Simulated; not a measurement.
Input and command of a calculation (plane waves; scalar-relativistic PAW potentials unless the input names others):

```yaml
crystal:
  lattice:
    - [0.0, 2.84415125, 2.84415125]
    - [2.84415125, 0.0, 2.84415125]
    - [2.84415125, 2.84415125, 0.0]
  atoms:
    - { symbol: "Y", position: [0.0, 0.0, 0.0] }
    - { symbol: Se, position: [0.5, 0.5, 0.5] }
basis:
  ecutwfc: 420
kpoints:
  mp_grid: { grid: [12, 12, 12] }
hamiltonian:
  xc: lda
scf:
  occupations: { method: gaussian, width: 0.1 }
  lower_state_search: "off"
output:
  forces: true
  eigenvalues: true
  stress: true
```

```bash
dft run input.yaml --threads 1 --pin off --max-ram 1331MiB --backend cpu --events-out ev --progress --plain --runs-dir out
```

Abridged log:
```
Basis set: ecut = 420 eV, 893 PW (Γ)
Bands: 18, of which v1, the nominal top of the filled ones, is band 14 counted from 1 (13 counted from 0)
Symmetry: 48 space group operations
k-points: 72 of 1728
SCF iter   1: F=—  HF=-9132.651892 eV  |F-HF|=—  |Δ(HF+E_count)|=         —  Δρ=5.19e-3  dr2=3.79e-3  ethr=1.77e-3  ⟨swp⟩=5.7  Hψ=6010  notcnv=0
SCF iter   2: F=—  HF=-9132.650221 eV  |F-HF|=—  |Δ(HF+E_count)|=   1.67e-3  Δρ=2.37e-3  dr2=8.16e-4  ethr=1.40e-5  ⟨swp⟩=2.5  Hψ=2686  notcnv=0
SCF iter   3: F=—  HF=-9132.650163 eV  |F-HF|=—  |Δ(HF+E_count)|=   5.78e-5  Δρ=5.21e-4  dr2=1.60e-4  ethr=3.02e-6  ⟨swp⟩=2.1  Hψ=1991  notcnv=0
SCF iter   4: F=—  HF=-9132.650105 eV  |F-HF|=—  |Δ(HF+E_count)|=   5.79e-5  Δρ=1.21e-4  dr2=3.68e-6  ethr=5.93e-7  ⟨swp⟩=2.3  Hψ=1809  notcnv=0
SCF iter   5: F=—  HF=-9132.650104 eV  |F-HF|=—  |Δ(HF+E_count)|=   1.05e-6  Δρ=1.58e-5  dr2=1.13e-7  ethr=1.36e-8  ⟨swp⟩=2.0  Hψ=1827  notcnv=0
SCF iter   6: F=-9132.650104 eV  HF=-9132.650104 eV  |F-HF|=2.02e-9  |Δ(HF+E_count)|=   3.40e-8  Δρ=4.13e-6  dr2=4.42e-9  ethr=3.70e-10  ⟨swp⟩=4.9  Hψ=4277  notcnv=0
SCF 1 converged in 6 iterations: F = -9132.650104 eV  dr2 = 4.42e-9
SCF converged after 6 iterations
Free energy (F): -9132.650104 eV
Harris-Foulkes:  -9132.650104 eV  (|F-HF|=2.02e-9)
Internal energy: -9132.647594 eV  (E = F + TS)
E sigma→0 (E₀):  -9132.648849 eV
Entropy (-TS):   -0.002510 eV (-1.255 meV/atom)
Fermi energy:    12.865635 eV
--- Forces (eV/Å), atoms counted from 1 ---
  atom   1  Y      0.00000000     0.00000000     0.00000000
  atom   2  Se     0.00000000     0.00000000     0.00000000
--- Stress (GPa, compression-positive) ---
       -2.209856       0.000000       0.000000
        0.000000      -2.209856       0.000000
        0.000000       0.000000      -2.209856
  P = ⅓ Tr σ = -2.2099 GPa (-22.099 kbar)
```

Apart from outputs and empty bands, the input differs from a reference run on usual settings in scf.lower_state_search: not typed → "off". The reference, at the same geometry (not necessarily relaxed), gave pressure -2.21 GPa, largest force 0.000 eV/Å, no gap on the mesh. This run converged in 6 SCF iterations (reference: 6) with an energy at zero smearing within 0.01 meV/atom of the reference's, pressure -2.21 GPa, largest force 0.000 eV/Å, no gap on the mesh.

Time and hardware: of two timed runs behind this (inputs of 2 atoms), the shorter took 6.5 s of wall time and the longer 7.6 s, on one thread (processor not recorded). For example: LDA single point, 6.5 s. The program was a development build.
